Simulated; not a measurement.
# Fixed-moment energies of Li2CuO2 (Immm)

Computed with an electronic-structure code (plane waves, PAW): PBEsol+U, U = 7.0 eV, J = 0.5 eV (Liechtenstein form) on Cu d, fully localised double counting, collinear spin, scalar-relativistic, 420 eV, PAW set soft_2 (made for PBE), 8×8×8 mesh, Gaussian smearing of 0.05 eV.

```
Li Cu O
1.0
    -1.43011    1.82724    4.68870
     1.43011   -1.82724    4.68870
     1.43011    1.82724   -4.68870
Li Cu O
2 1 2
Direct
  0.78690 0.28690 0.50000
  0.21310 0.71310 0.50000
  0.50000 0.00000 0.50000
  0.35770 0.35770 0.00000
  0.64230 0.64230 0.00000
```

The structure is that of a cell as deposited in COD, unrelaxed.

Cell and atoms stay fixed. The reference is a free state that was started with parallel moments (start: natural orbitals of the symmetric run filled by rank) and keeps them. It has a gap of 0.94 eV and a whole-number cell moment of 1 μB, as a collinear insulator must have; cell moment 1.00 μB, site moments in spheres Cu 0.60; O 0.18 μB, shell filling Cu 5↑ 4↓(+1 partly), 9.38 e. A natural orbital (eigenvector of a shell's occupation matrix) is counted as filled above 0.75 (0.9 in a metal) and as partly filled from 0.35 up to that; ↑ and ↓ are the spin channels. The formal moment from which the starts were built is 1 μB a cell. The total moment M = N↑ − N↓ was then locked, each spin with its own Fermi level. Locks at 70 % of the formal moment or more started from the reference's natural orbitals, filled by rank with the formal electron count; the others from atoms with scaled moments, and the lock at zero from atoms without moments.

```tsv
M (μB/cell)	ΔE (meV/atom)	ΔE (eV/cell)	site moments (μB)	shell filling	E_F↑ − E_F↓ (eV)	flags
0.00	87.9	0.44	under 0.05	Cu 4↑(+1 partly) 4↓(+1 partly), 9.56 e	0.00	–
0.75	29.2	0.15	Cu 0.48; O 0.12	Cu 5↑ 4↓(+1 partly), 9.45 e	-1.30	–
0.90	10.7	0.05	Cu 0.55; O 0.16	Cu 5↑ 4↓(+1 partly), 9.41 e	-1.17	–
```

ΔE counts from the reference.

What does a lock at M = 0.50 μB give?

ΔE = 59.7 meV/atom (0.30 eV per cell), site moments Cu 0.34; O 0.07 μB, filling Cu 5↑ 4↓(+1 partly), 9.50 e.

Turning one electron's spin changes M by 2 μB. From the reference, going to 0.90 μB turns 0.05 electrons from spin up to down and costs 0.05 eV, or 1.07 eV per electron turned; going to 0.75 μB turns 0.12 electrons from spin up to down and costs 0.15 eV, or 1.17 eV per electron turned; going to 0.50 μB turns 0.25 electrons from spin up to down and costs 0.30 eV, or 1.19 eV per electron turned. In a gapped state the first turned electron must leave a filled band of one spin for an empty band of the other, so E(M) has a kink at the free moment. Where both spins are metallic, the slope dE/dM is half the difference of the two Fermi levels, -0.58 eV/μB at M = 0.90 μB. A straight line of that slope from the reference gives 0.58 × 0.10 = 0.058 eV, against 0.054 eV found, near that line and not at half of it as for a parabola: the mark of a kink.

At M = 0.00 μB the count of filled and partly filled orbitals of each spin differs from the reference's, which may be the change of moment itself or a change of state.

For M = 0.00 μB: The Hubbard term of the energy is 0.99 eV per cell in the reference and 1.22 eV in the locked state. Of the difference of 0.44 eV per cell, the Hubbard term gives 0.23 eV and all other terms 0.21 eV. The other terms are taken on each state's own density, so they aren't the result of a run without U.

Holding the site moments themselves (in spheres) instead: Cu3 0.63 μB lies at 0.5 meV/atom; Cu3 0.48 μB lies at 7.8 meV/atom.

In the reference the fixed cell carries forces up to 0.21 eV/Å; relaxing would change energies and could change the order of close states.

The points needn't share one orbital state, so they needn't lie on one smooth curve, and a lower state can't be excluded at any of them. For metallic states the mesh is coarse, so energy differences carry some meV/atom. The cell holds one Cu ion, so the antiparallel Cu order, through which DFT+U opens the gap of many cuprates, can't form in it. U wasn't fitted or computed for this material, so the results show what this U gives and needn't match the real solid. Gaps are Kohn–Sham gaps over the k-mesh alone and may be smaller between its points.

Cost: 11 timed runs behind this (inputs of 5 atoms) took 2.8 to 12 s of wall time each (median 8.2 s), on 4 threads of Arm Neoverse V2. Launch command: `dft run input.yaml --threads 4 --pin off --max-ram 6144MiB --backend cpu --events-out ev --progress --plain --runs-dir out`. The hosts were shared, and the program was a development build.
